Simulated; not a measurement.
**SnSe: vacancy hop by nudged elastic band**

Launch command:

```bash
dft run input.yaml --threads 4 --pin off --max-ram 8192MiB --backend cpu --events-out ev --progress --plain --runs-dir out
```

input.yaml:

```yaml
crystal:
  lattice:
    - [0.0, 6.06627, 6.06627]
    - [6.06627, 0.0, 6.06627]
    - [6.06627, 6.06627, 0.0]
  atoms:
    - { symbol: Sn, position: [-0.00223266, 0.00032975, -0.00081978] }
    - { symbol: Se, position: [0.25422161, 0.24317564, 0.24864508] }
    - { symbol: Sn, position: [-0.00172033, -0.00186423, 0.49925634] }
    - { symbol: Se, position: [0.24799429, 0.24985734, 0.74844416] }
    - { symbol: Sn, position: [-0.00279089, 0.50247061, 0.0049338] }
    - { symbol: Se, position: [0.25010805, 0.74769946, 0.25523335] }
    - { symbol: Sn, position: [-0.00405597, 0.50150762, 0.50040054] }
    - { symbol: Se, position: [0.24269833, 0.75292249, 0.75203133] }
    - { symbol: Sn, position: [0.49987046, -0.0019622, 0.00397611] }
    - { symbol: Se, position: [0.74999466, 0.24781852, 0.24977577] }
    - { symbol: Sn, position: [0.49983637, -0.00300422, 0.50320056] }
    - { symbol: Se, position: [0.75173936, 0.25054922, 0.7494226] }
    - { symbol: Sn, position: [0.50339665, 0.49500638, -7.825e-05] }
    - { symbol: Sn, position: [0.50391724, 0.50012655, 0.5011525] }
    - { symbol: Se, position: [0.75199637, 0.75478619, 0.74649327] }
kpoints:
  mp_grid: { grid: [2, 2, 2] }
magnetization:
  spin_polarized: false
scf:
  occupations: { method: gaussian, width: 0.1 }
hamiltonian:
  pseudopotentials: { kind: paw }
  xc: pbe
basis:
  ecutwfc: 420
neb:
  images: 3
  relax_end_points: true
  climbing: true
  f_tol: 0.05
  max_iterations: 40
  order_check: false
  final_atoms:
    - { symbol: Sn, position: [-0.00223266, 0.00032975, -0.00081978] }
    - { symbol: Se, position: [0.25422161, 0.24317564, 0.24864508] }
    - { symbol: Sn, position: [-0.00172033, -0.00186423, 0.49925634] }
    - { symbol: Se, position: [0.24799429, 0.24985734, 0.74844416] }
    - { symbol: Sn, position: [-0.00279089, 0.50247061, 0.0049338] }
    - { symbol: Se, position: [0.25010805, 0.74769946, 0.25523335] }
    - { symbol: Sn, position: [-0.00405597, 0.50150762, 0.50040054] }
    - { symbol: Se, position: [0.24269833, 0.75292249, 0.75203133] }
    - { symbol: Sn, position: [0.49987046, -0.0019622, 0.00397611] }
    - { symbol: Se, position: [0.74999466, 0.24781852, 0.24977577] }
    - { symbol: Sn, position: [0.49983637, -0.00300422, 0.50320056] }
    - { symbol: Se, position: [0.7508365, -0.24867128, 1.24731523] }
    - { symbol: Sn, position: [0.50339665, 0.49500638, -7.825e-05] }
    - { symbol: Sn, position: [0.50391724, 0.50012655, 0.5011525] }
    - { symbol: Se, position: [0.75199637, 0.75478619, 0.74649327] }
```

Origin of the cell: a database entry, scaled a little.

The cell is 2×2×2 cells of SnSe with one Se taken out; atom 12 (Se) hops into the empty site, 4.28 Å away before the end points are relaxed. All atoms were shaken by about 0.02 Å first.

Output (shortened):

```
Warning: neb: disabling space-group detection — the band's intermediate images generally break the endpoint symmetry, so no spatial operation reduces the k-mesh or symmetrises the density, ex […]
Pseudopotentials: kind: paw
Pseudopotential: Sn, paw, valence charge 14, recommended cutoff 420 eV (normal), Sn.paw
Pseudopotential: Se, paw, valence charge 16, recommended cutoff 420 eV (normal), Se.paw
Functional definition: PBE
  exchange = pbe_x(kappa = kappa, mu = beta*pi^2/3)
  correlation = pbe_c(beta = beta)
parallel-image band execution: 3 concurrent image workers
NEB image 0
Crystal: 15 atoms, lattice volume = 446.473 Å³
Basis set: ecut = 420 eV, 8801 PW (Γ), exchange–correlation on 120×120×120 points (8 copies of the dense FFT grid, shifted against one another)
Bands: 135, of which v1, the nominal top of the filled ones, is band 112 counted from 1 (111 counted from 0)
[… 6 lines left out …]
Initial density: superposition of atomic densities (neutral atoms: chi_scale 0, normalization atom), corrected by the library's trained network
Functional: x = pbe(κ = 0.804, μ = 0.219515), c = pbe(β = 0.066725)
SCF iter   1: F=—  HF=-86482.074594 eV  Δρ=2.12e-3  dr2=5.11e-2  defer=6
SCF iter   2: F=—  HF=-86482.063769 eV  Δρ=9.67e-4  dr2=5.94e-3  defer=9
SCF iter   3: F=—  HF=-86482.063655 eV  Δρ=6.31e-4  dr2=2.82e-3  defer=9
[… 3 lines left out …]
SCF iter   7: F=—  HF=-86482.062778 eV  Δρ=1.04e-5  dr2=7.97e-7  defer=9
SCF iter   8: F=—  HF=-86482.062778 eV  Δρ=3.32e-6  dr2=1.08e-7  defer=9
SCF iter   9: F=-86482.062778 eV  HF=-86482.062778 eV  Δρ=1.61e-6  dr2=2.03e-8
NEB iter   1: max|band force component| = 1.881e1 eV/Å  barrier→ = 13.0399 eV  barrier← = 13.0399 eV  Δτ_max = 0.2000 Å  (49 SCF iters)
NEB iter   2: max|band force component| = 1.362e1 eV/Å  barrier→ = 9.2043 eV  barrier← = 9.2042 eV  Δτ_max = 0.1994 Å  (27 SCF iters)
NEB iter   3: max|band force component| = 5.977e0 eV/Å  barrier→ = 4.6706 eV  barrier← = 4.6706 eV  Δτ_max = 0.1952 Å  (27 SCF iters)
NEB iter   4: max|band force component| = 2.918e0 eV/Å  barrier→ = 2.6551 eV  barrier← = 2.6551 eV  Δτ_max = 0.1918 Å  (27 SCF iters)
NEB iter   5: max|band force component| = 1.542e0 eV/Å  barrier→ = 1.8992 eV  barrier← = 1.8992 eV  Δτ_max = 0.1989 Å  (27 SCF iters)
NEB iter   6: max|band force component| = 7.154e-1 eV/Å  barrier→ = 1.7195 eV  barrier← = 1.7195 eV  Δτ_max = 0.1945 Å  (27 SCF iters)
NEB iter   7: max|band force component| = 4.305e-1 eV/Å  barrier→ = 1.4726 eV  barrier← = 1.4726 eV  CI = image 2  Δτ_max = 0.1560 Å  (24 SCF iters)
NEB iter   8: max|band force component| = 2.531e-1 eV/Å  barrier→ = 1.3682 eV  barrier← = 1.3682 eV  CI = image 2  Δτ_max = 0.1973 Å  (23 SCF iters)
NEB iter   9: max|band force component| = 2.610e-1 eV/Å  barrier→ = 1.2614 eV  barrier← = 1.2614 eV  CI = image 2  Δτ_max = 0.0995 Å  (24 SCF iters)
NEB iter  10: max|band force component| = 2.231e-1 eV/Å  barrier→ = 1.2182 eV  barrier← = 1.2182 eV  CI = image 2  Δτ_max = 0.0996 Å  (23 SCF iters)
[… 8 lines left out …]
NEB iter  19: max|band force component| = 2.964e-1 eV/Å  barrier→ = 0.9009 eV  barrier← = 0.9009 eV  CI = image 2  Δτ_max = 0.1975 Å  (23 SCF iters)
NEB iter  20: max|band force component| = 1.611e-1 eV/Å  barrier→ = 0.8835 eV  barrier← = 0.8835 eV  CI = image 2  Δτ_max = 0.1985 Å  (25 SCF iters)
NEB iter  21: max|band force component| = 1.852e-1 eV/Å  barrier→ = 0.8378 eV  barrier← = 0.8378 eV  CI = image 2  Δτ_max = 0.2000 Å  (26 SCF iters)
NEB iter  22: max|band force component| = 1.152e-1 eV/Å  barrier→ = 0.8648 eV  barrier← = 0.8648 eV  CI = image 2  Δτ_max = 0.1870 Å  (25 SCF iters)
NEB iter  23: max|band force component| = 1.379e-1 eV/Å  barrier→ = 0.8781 eV  barrier← = 0.8781 eV  CI = image 2  Δτ_max = 0.1934 Å  (25 SCF iters)
NEB iter  24: max|band force component| = 1.873e-1 eV/Å  barrier→ = 0.9040 eV  barrier← = 0.9040 eV  CI = image 2  Δτ_max = 0.2000 Å  (24 SCF iters)
NEB iter  25: max|band force component| = 2.614e-1 eV/Å  barrier→ = 0.9403 eV  barrier← = 0.9403 eV  CI = image 2  Δτ_max = 0.1973 Å  (24 SCF iters)
NEB iter  26: max|band force component| = 2.649e-1 eV/Å  barrier→ = 0.9485 eV  barrier← = 0.9485 eV  CI = image 2  Δτ_max = 0.1265 Å  (23 SCF iters)
NEB iter  27: max|band force component| = 9.903e-2 eV/Å  barrier→ = 0.9102 eV  barrier← = 0.9102 eV  CI = image 2  Δτ_max = 0.1724 Å  (22 SCF iters)
NEB iter  28: max|band force component| = 4.563e-2 eV/Å  barrier→ = 0.9016 eV  barrier← = 0.9016 eV  CI = image 2  Δτ_max = 0.0000 Å  (22 SCF iters)
--- NEB band (5 images, 28 band iterations, 706 SCF iterations, 357 more in tests of the images' electronic states and relaxations of end points) ---
  forward barrier  = 0.901591 eV
  backward barrier = 0.901575 eV
  lagrangian_above_aufbau_ev (what the smearing adds, to first order; not taken off the barriers): saddle image -0.007054 eV, end points -0.004629 and -0.004560 eV
  climbing image's point = of an order that was not read
  energies are F+E_penalty+E_count in eV, relative to image 0
  image     s (Å)  Δ vs image 0  max|band force component| (eV/Å)
      0    0.0000      0.000000                                 —
      1    1.7546      0.397030                          2.807e-2
  *   2    3.5090      0.901591                          4.563e-2
      3    5.4718      0.328785                          1.813e-2
      4    7.4345      0.000016                                 —
```

The converged band:

```csv
image,path over all atoms (Å),ΔF (eV),Se x,y,z (Å)
0,0.00,0.000,6.21,9.17,6.13
1,1.75,0.397,5.98,9.70,5.43
2,3.51,0.902,5.91,10.56,4.58
3,5.47,0.329,5.98,11.58,3.61
4,7.43,0.000,6.01,12.07,3.11
```

Relaxed start, forces in eV/Å:

```xyz
15
Lattice="0.000 6.066 6.066 6.066 0.000 6.066 6.066 6.066 0.000" Properties=species:S:1:pos:R:3:forces:R:3 pbc="T T T" image=0
Sn    0.093   -0.106    0.115   -0.003   -0.001    0.004
Se    2.958    3.113    3.083    0.000    0.004    0.003
Sn    3.041    2.882   -0.160    0.002    0.002    0.000
Se    6.147    5.986    2.940   -0.002   -0.001    0.000
Sn    2.903   -0.088    2.934    0.003   -0.001    0.002
Se    6.228    3.074    6.106    0.000    0.000   -0.004
Sn    6.157    3.161    2.921   -0.002    0.000    0.001
Se    9.029    6.124    6.139    0.002   -0.002   -0.003
Sn    0.187    3.464    2.814   -0.002   -0.002    0.003
Se    2.954    6.115    6.143    0.000   -0.003   -0.008
Sn    2.584    5.885    2.839    0.002   -0.001    0.004
Se    6.208    9.167    6.132    0.002    0.003   -0.004
Sn    2.975    2.958    5.981    0.003    0.000   -0.002
Sn    6.256    5.855    6.477   -0.004    0.003   -0.001
Se    9.018    9.182    9.140   -0.001   -0.002    0.003
```

Highest image (2), forces in eV/Å:

```xyz
15
Lattice="0.000 6.066 6.066 6.066 0.000 6.066 6.066 6.066 0.000" Properties=species:S:1:pos:R:3:forces:R:3 pbc="T T T" image=2
Sn    0.150    0.101    0.702    0.017    0.014   -0.040
Se    2.893    3.157    2.886    0.016    0.010    0.017
Sn    3.677    3.217   -0.312    0.014   -0.015   -0.009
Se    5.739    6.257    3.820   -0.005   -0.010    0.021
Sn    3.753   -0.180    3.332    0.037   -0.034   -0.017
Se    5.755    2.873    5.275   -0.003    0.010   -0.016
Sn    6.076    3.570    2.592   -0.011   -0.046   -0.009
Se    8.895    5.885    6.053   -0.030    0.020    0.007
Sn    0.173    2.916    2.318   -0.012    0.029    0.043
Se    2.889    5.938    6.183   -0.009    0.016    0.018
Sn    2.938    6.072    3.355   -0.013   -0.016   -0.018
Se    5.911   10.562    4.579    0.012   -0.006   -0.020
Sn    2.940    3.053    5.725   -0.025   -0.015   -0.001
Sn    6.061    5.560    6.511    0.000    0.020    0.003
Se    8.885    9.297    9.066    0.012    0.023    0.022
```

Relaxed end, forces in eV/Å:

```xyz
15
Lattice="0.000 6.066 6.066 6.066 0.000 6.066 6.066 6.066 0.000" Properties=species:S:1:pos:R:3:forces:R:3 pbc="T T T" image=4
Sn    0.205   -0.437   -0.195    0.001    0.001    0.002
Se    2.967    2.980    3.105    0.000   -0.001   -0.004
Sn    2.911    3.139   -0.096    0.001    0.005   -0.002
Se    6.017    5.999    3.115    0.002   -0.002    0.001
Sn    3.115    0.082    3.085   -0.003   -0.003    0.001
Se    6.153    3.120    5.976   -0.008   -0.007    0.005
Sn    6.164    3.131    3.155    0.004    0.003   -0.004
Se    9.028    6.000    5.919    0.000   -0.002    0.002
Sn    0.190    3.222    3.452    0.002    0.003    0.002
Se    2.983    6.022    5.902    0.001    0.002    0.001
Sn    3.188    6.222    3.022   -0.001    0.000    0.000
Se    6.008   12.068    3.108    0.000   -0.002   -0.004
Sn    2.603    3.241    5.869   -0.001   -0.001    0.003
Sn    6.169    5.944    5.971    0.004    0.002   -0.002
Se    9.029    9.053    9.179   -0.001    0.002    0.001
```

Barrier of this path: 0.90 eV forwards, 0.90 eV backwards, after 28 band iterations.

Caveats: the k mesh is coarse if the cell is a metal; a small cell with a neutral vacancy and no spin, whose shape can make like sites unlike; the cell is held at a rescaled volume, and strain moves barriers; the hop was drawn among near neighbours and need not be the easiest path; few images and a loose tolerance, and neither the top nor the ends were tested for their order; another atom moves far along the path.

The run took 16 min on 4 threads of Arm Neoverse V2, with other jobs on the host, peak memory 2.6 GiB, from the program's own first density.
